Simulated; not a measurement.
# Rb2PdCl6, a database entry at a rescaled volume

```
Pd Rb Cl
1.0
     0.00000    4.99613    4.99613
     4.99613    0.00000    4.99613
     4.99613    4.99613    0.00000
Pd Rb Cl
1 2 6
Cartesian
  0.0000 0.0000 0.0000
  2.4981 2.4981 2.4981
  7.4942 7.4942 7.4942
  2.3981 4.9961 4.9961
  4.9961 2.3981 4.9961
  7.5941 4.9961 4.9961
  4.9961 7.5941 4.9961
  4.9961 4.9961 2.3981
  4.9961 4.9961 7.5941
```

Level: r2SCAN, no spin polarisation; 500 eV; 5×5×5 Γ-centred mesh; gaussian occupations (width 0.2929 eV); the program, fixed geometry.

Q: What does the stress say?

A: The pressure is -2.1 GPa (compression positive), so with the atoms held at these fractions the cell would first shrink.

Q: What is the band gap?

A: The gap is 1.12 eV, indirect (the least direct gap found is 1.14 eV).

Q: What do density and ELF say about some of the short contacts?

A: Pd–Cl at 2.40 Å: least valence density 0.53 e/Å³ and ELF 0.28 there. Rb–Cl at 3.53 Å: least valence density 0.05 e/Å³ and ELF 0.02 there, a closed-shell (ionic or weak) contact. These are pseudo-fields; inside the PAW spheres they differ from the all-electron ones.

Q: Is it stable against the elements?

A: -1.41 eV an atom against the elements' usual phases (free molecules for gases, crystals otherwise, with no correction for O₂ or N₂), so it is bound against them; other compounds may still compete. Relaxing would lower it.

Q: Which orbitals make up the band edges?

A: Within 0.7 eV of the edges, the states project mainly on Cl p (90 %) below the gap and on Cl p (62 %) and Pd d (34 %) above it.

Q: How is the charge shared?

A: Bader charges in e: Rb +0.88, Pd +1.02, Cl -0.47. In the mean Pd gives up most and Cl takes most.

Q: Which atom feels the largest force, and which way?

A: The largest is on Cl5 (and as large on other atoms): 0.70 eV/Å, components (0.00, -0.70, 0.00). It makes 0° with the line to a nearest neighbour, Pd1 at 2.40 Å, pointing towards it.

Origin: a database entry at a rescaled volume. Caveats: wide smearing.

The run behind this (9 atoms in its input) took 52 s on one thread (processor not recorded). The program was a development build.
